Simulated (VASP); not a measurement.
Input of a VASP 6.6.1 run:

File INCAR:

```
PREC = Accurate
ENCUT = 520
EDIFF = 1E-6
ISMEAR = 0
SIGMA = 0.011
LREAL = False
LASPH = True
NELM = 60
ALGO = Normal
ISIF = 2
LWAVE = False
LCHARG = False
GGA = PE
NBANDS = 40
```

Contents of KPOINTS:

```
regular mesh
0
Gamma
  6 6 6
```

POSCAR

```
MgO2
1.0
    4.8286124700      0.0000000000      0.0000000000
    0.0000000000      4.8286124700      0.0000000000
    0.0000000000      0.0000000000      4.8286124700
Mg O
4 8
Direct
    0.0000000000      0.0000000000      0.0000000000
    0.5000000000      0.0000000000      0.5000000000
    0.5000000000      0.5000000000      0.0000000000
    0.0000000000      0.5000000000      0.5000000000
    0.5894244400      0.9105755600      0.0894244400
    0.9105755600      0.0894244400      0.5894244400
    0.0894244400      0.5894244400      0.9105755600
    0.4105755600      0.4105755600      0.4105755600
    0.5894244400      0.5894244400      0.5894244400
    0.9105755600      0.4105755600      0.0894244400
    0.0894244400      0.9105755600      0.4105755600
    0.4105755600      0.0894244400      0.9105755600
```

Potentials or basis: VASP PAW PBE potentials, release 64 (Mg, O).

Launch:

```console
$ cat potpaw_PBE.64/Mg/POTCAR potpaw_PBE.64/O/POTCAR > POTCAR
$ mpirun -np 1 vasp_std > vasp.out
```

Predict the largest force.

0.086 eV/Å.

Estimate the pressure.

5.3 GPa.

Forces on the atoms (eV/Å):
```
Mg   0.000  0.000  0.000
Mg   0.000  0.000  0.000
Mg   0.000  0.000  0.000
Mg   0.000  0.000  0.000
O    0.050 -0.050  0.050
O   -0.050  0.050  0.050
O    0.050  0.050 -0.050
O   -0.050 -0.050 -0.050
O    0.050  0.050  0.050
O   -0.050 -0.050  0.050
O    0.050 -0.050 -0.050
O   -0.050  0.050 -0.050
```

Time and hardware: the PBE single point behind this (12 atoms in its input) took 2.2 min of wall time on one MPI rank of AMD EPYC 7R43 (Zen 3). The host was shared, so the time is rough.
